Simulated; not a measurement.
TiOs:

```
Os Ti
1.0
     3.08000    0.00000    0.00000
     0.00000    3.08000    0.00000
     0.00000    0.00000    3.08000
Os Ti
1 1
Cartesian
  0.0000 0.0000 0.0000
  1.5400 1.5400 1.5400
```

Base run:

```yaml
Program: an electronic-structure code
Functional: r2SCAN
Potentials_or_basis: all-electron LAPW, scalar-relativistic
Cutoff: 275 eV (chosen from the basis error)
Basis_error_allowed: 0.001 eV/atom
k_mesh: 9 × 9 × 9
Occupations: fermi-dirac, width 0.05 eV
Spin: no spin polarisation
```

Its results: pressure 0.5 GPa.

Question: The run is repeated on the same cell with these changes: functional from r2SCAN to LDA. What comes out?

Answer: Pressure -10.1 GPa.

Time and hardware: of two timed runs behind this (inputs of 2 atoms), the shorter needed 16 s of wall time and the longer 20 s, on one thread of Arm Neoverse V1. The hosts were shared with other jobs. The program was a development build.
